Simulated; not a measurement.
# CoPW: computed properties

Theory: DFT PBE, scalar-relativistic, plane waves, PAW.

Settings: cutoff 420 eV, Γ-centred mesh 6×10×6 on the computed 12-atom cell, Gaussian smearing of 0.10 eV; no spin polarisation.

The structure is relaxed at this level of theory with its symmetry kept. Whether it is the stable form of this composition wasn't checked.

```cif
data_structure
_symmetry_space_group_name_H-M 'P 1'
_symmetry_Int_Tables_number 1
_cell_length_a 5.7853
_cell_length_b 3.7565
_cell_length_c 6.7429
_cell_angle_alpha 90.000
_cell_angle_beta 90.000
_cell_angle_gamma 90.000
_cell_volume 146.54
loop_
_atom_site_label
_atom_site_type_symbol
_atom_site_fract_x
_atom_site_fract_y
_atom_site_fract_z
_atom_site_occupancy
Co1 Co 0.85950 0.25000 0.06975 1
Co2 Co 0.35950 0.25000 0.43025 1
Co3 Co 0.14050 0.75000 0.93025 1
Co4 Co 0.64050 0.75000 0.56975 1
P1 P 0.23235 0.25000 0.12112 1
P2 P 0.73235 0.25000 0.37888 1
P3 P 0.76765 0.75000 0.87888 1
P4 P 0.26765 0.75000 0.62112 1
W1 W 0.96756 0.25000 0.66850 1
W2 W 0.46756 0.25000 0.83150 1
W3 W 0.03244 0.75000 0.33150 1
W4 W 0.53244 0.75000 0.16850 1
```

| Quantity | Value |
| --- | --- |
| Space group | Pnma (No. 62) |
| Volume per atom | 12.21 Å³ |
| Formation energy from the elements' standard states (uncorrected) | -0.452 eV/atom |
| Kohn–Sham band gap | none (metal) |
| Density of states at the Fermi level | 4.62 states/eV per cell |
| Löwdin character within 0.5 eV of the Fermi level | W 5d 49 %, Co 3d 40 % |

Spin-orbit coupling is left out, which matters for the bands of heavy elements.

A ferromagnetic start lost its moments in a first run, so spin was left out; other magnetic orders weren't tried.

Cost: 1 run of about 5.5 core-minutes, on Arm Neoverse V2 (shared hosts).